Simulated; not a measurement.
## AuTe2 under pressure: fit and missing row

AuTe2, P-3m1, a = 4.156 Å, c = 5.084 Å. The structure is a COD entry; whether it is the stable form wasn't checked. The program: PBEsol, PAW, 420 eV, Γ-centred 12×12×8 mesh on 3 atoms, Gaussian smearing 0.10 eV; no spin polarisation. Cell and atoms are relaxed at each pressure, and no other structure is tried, so the rows at high pressure may lie past a change of phase.

| V (Å³/atom) | P (GPa) |
| --- | --- |
| 19.376 | 40.00 |
| 21.481 | 19.99 |
| 22.998 | 10.01 |
| 24.019 | 4.94 |
| ? | 2.01 |
| 25.338 | 0.01 |
| 26.034 | -2.00 |

Task: Take V0 = 25.338 Å³/atom, count pressures from its P0 = 0.01 GPa, fit the third-order Birch–Murnaghan form to the other rows, and predict the missing volume.

Result: With the Eulerian strain f = ½[(V0/V)^(2/3) − 1] and y = (P − P0)/[3f(1 + 2f)^(5/2)], the form is the line y = B0 + 1.5 B0 (B0′ − 4) f. Rows (f, y): 0.09792, 87.1; 0.05819, 86.9; 0.03337, 85.0; 0.01814, 82.9; -0.00895, 78.3. Means f = 0.03973, y = 84.040; Σ(Δf)² = 0.006603, ΣΔfΔy = 0.5288; the slope is their ratio. y = 80.86 + 80.08 f GPa, so B0 = 80.9 GPa and B0′ = 4 + 2 × (80.08)/(3 × 80.86) = 4.66. P = 2.01 GPa is met at f = 0.00787 (y = 81.49), so V = V0 (1 + 2f)^(−3/2) = 24.751 Å³/atom. The run gave 24.754 Å³/atom, so the fit is 0.003 Å³/atom too low, within the rms miss on the fitted rows (0.036 Å³/atom). With a term in f² added B0′ becomes 5.54, so this figure hangs on the form.

The mesh isn't the same in all rows (12×12×8, 12×12×10). Spin–orbit coupling is left out, which can shift energies with elements as heavy as these.

Timing: 7 of the runs behind this (inputs of 3 atoms) needed 88 s to 5.5 min of wall time each (median 2.5 min), on one thread of AMD EPYC 9R45 (Zen 5) or Arm Neoverse V2. For example: PBEsol cell relaxation, 88 s. Launch command: `dft run input.yaml --threads 1 --pin off --max-ram 2560MiB --backend cpu --events-out ev --progress --plain --runs-dir out`. The hosts were shared, so the times are rough. The program was a development build.
